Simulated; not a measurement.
Runs of the program on SiOs. It takes space group Pm-3m (No. 221, cubic). Conventional cell: a = 2.938 Å, b = 2.938 Å, c = 2.938 Å, α = 90.00°, β = 90.00°, γ = 90.00°. Os (site symmetry m-3m) has 8 Si at 2.54 Å as nearest neighbours. Si (site symmetry m-3m) has 8 Os at 2.54 Å as nearest neighbours. The cell comes from a database or a generator and needn't be the stable form of this composition.

```csv
task,level,potentials or basis,spin,U,cell,k mesh,cutoff (eV),smearing,driver,hubbard projectors,double counting,points for each segment of the path,other keys,mesh quality,gap on the mesh (eV),pressure (GPa),relaxed volume (Å³/atom)
relaxation of cell and atoms,r2SCAN+rVV10,built-in PAW,off,-,relaxed,9 × 9 × 9,500,fermi-dirac 0.15 eV,chain,-,-,-,-,not flagged,-,0.0,12.60
computed Hubbard U,LDA+U,JTH PAW,off,Os d U = 1 eV,as given,8 × 8 × 8,600,methfessel-paxton 0.1 eV,chain,all-electron-atomic,fll (the default),-,-,not flagged,-,-18.3,-
projected density of states,B3LYP5+D4,NC,"collinear, program default start",-,as given,5 × 5 × 5,1007,cold 0.005 eV,chain,-,-,-,magnetization = spin_polarized True; scf.occupations.method = cold; …,coarse,none,-1.3,-
relaxation of cell and atoms,r2SCAN+rVV10,built-in PAW,off,-,relaxed,9 × 9 × 9,500,fermi-dirac 0.15 eV,-,-,-,-,-,not flagged,-,0.0,12.60
density of states,HISS,built-in PAW accurate,off,-,as given,6 × 6 × 6,700,fermi-dirac 0.05 eV,chain,-,-,-,-,not flagged,none,(a),-
electrostatic potential,PBEsol,PseudoDojo PBEsol,off,-,as given,9 × 9 × 9,1007,tetrahedron,chain,-,-,-,scf.lower_state_search = standard,not flagged,none,-1.3,-
electrostatic potential,PBEsol+D4,built-in PAW small core,off,-,as given,9 × 9 × 9,420,methfessel-paxton 0.001 eV,chain,-,-,-,scf.occupations.method = methfessel_paxton; …,not flagged,none,-5.1,-
band structure,PBE+D4+U,built-in PAW,"SOC, no magnetisation",Os d U = 5 eV,as given,9 × 9 × 9,420,methfessel-paxton 0.1 eV,chain,all-electron-ortho-atomic,fll,14,scf.mixing.preconditioner = none,not flagged,none,-4.5,-
```

Q: Estimate the missing entries.

A: (a) -7.3.

Caveats: some runs use coarse meshes; the thresholds are loose for stress (some runs); pairwise dispersion overbinds metals, which lowers pressure and volume (some runs); the PAW data sets were made with another functional, which shifts forces and pressure a little (some runs); the U is typed as a test and isn't derived for this compound (some runs); the potentials were made for another functional, which shifts forces and pressure (some runs); the plane-wave basis is chosen anew once the cell has moved, so the energies of steps on either side of that aren't comparable (some runs).

A k mesh can miss the band edges, and rows without SOC leave out spin-orbit coupling on Os.

A gap of «none» marks a metal or a gap under the smearing width.

The runs don't all hold the same shells in valence.

Time and hardware: 8 timed runs behind this (inputs of 2 atoms) took 1.4 to 43 s of wall time each (median 6.7 s), on 2 threads of Arm Neoverse V2. Among them: PBE+D4+U band structure with spin-orbit coupling, 10 s. The hosts were shared with other jobs. The program was a development build.
